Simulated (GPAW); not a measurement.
A calculation with GPAW 26.7.0 of HgPt (ASE script, structure typed inline):

run.py

```python
from ase import Atoms
from ase.dft.bandgap import bandgap
from ase.io import write
from ase.units import GPa
from gpaw import GPAW, PW

atoms = Atoms(['Hg', 'Pt'],
              cell=[[2.971, 0.0, 0.0],
                    [0.0, 2.971, 0.0],
                    [0.0, 0.0, 3.825]],
              scaled_positions=[[0.0, 0.0, 0.0],
                                [0.5, 0.5, 0.5]],
              pbc=True)

calc = GPAW(mode=PW(600),
            xc='PBE',
            kpts={'size': (9, 9, 7), 'gamma': True},
            occupations={'name': 'fermi-dirac', 'width': 0.05},
            nbands=25,
            convergence={'density': 1e-05, 'energy': 1e-05},
            maxiter=150,
            txt='gpaw.txt')
atoms.calc = calc
energy = atoms.get_potential_energy()
forces = atoms.get_forces()
stress = atoms.get_stress()
calc.write('gs.gpw')
write('result.traj', atoms)
print(f'Energy: {energy:.6f} eV')
print('Forces (eV/A):')
print(forces.round(4))
print('Stress (GPa):', (stress / GPa).round(3))
print('Fermi level:', round(calc.get_fermi_level(), 4), 'eV')
print(f'Gap: {bandgap(calc)[0]:.4f} eV, direct: {bandgap(calc, direct=True)[0]:.4f} eV')
```

Potentials or basis: GPAW PAW data sets (gpaw-data 1.2.1), pw.

Run with:

```sh
$ OMP_NUM_THREADS=1 python run.py
```

**Question.** Write the same calculation in another form: cli, structure from a P1 CIF.

**Answer.** As run:

HgPt.cif

```cif
data_HgPt
_cell_length_a 2.97100000
_cell_length_b 2.97100000
_cell_length_c 3.82500000
_cell_angle_alpha 90.00000000
_cell_angle_beta 90.00000000
_cell_angle_gamma 90.00000000
_space_group_name_H-M_alt 'P1'
_space_group_name_Hall 'P 1'
_space_group_IT_number 1
loop_
_space_group_symop_operation_xyz
'x,y,z'
loop_
_atom_site_label
_atom_site_type_symbol
_atom_site_symmetry_multiplicity
_atom_site_Wyckoff_symbol
_atom_site_fract_x
_atom_site_fract_y
_atom_site_fract_z
_atom_site_occupancy
Hg1 Hg 1 a 0.0000000000 0.0000000000 0.0000000000 1
Pt1 Pt 1 a 0.5000000000 0.5000000000 0.5000000000 1
```

Potentials or basis: GPAW PAW data sets (gpaw-data 1.2.1), pw.

Command:

```bash
$ OMP_NUM_THREADS=1 gpaw run HgPt.cif -p 'mode=PW(600),xc=PBE,kpts={size:(9,9,7),gamma:True},occupations={name:fermi-dirac,width:0.05},nbands=25,convergence={density:1e-05,energy:1e-05},maxiter=150,txt=gpaw.txt' --properties efs -w gs.gpw
```

Both were run:

|  | ASE script, structure typed inline | cli, structure from a P1 CIF |
| --- | --- | --- |
| Pressure | 12.7 GPa | 12.7 GPa |
| Band gap on the k mesh | none (metal or under the smearing width) | none (metal or under the smearing width) |

Keys that steer only the numerical path or the files written may differ.

Timing: of two timed runs behind this (PBE single point; inputs of 2 atoms), the shorter took 38 s of wall time and the longer 39 s, on one thread of Arm Neoverse V1. The hosts were shared, so the times are rough.
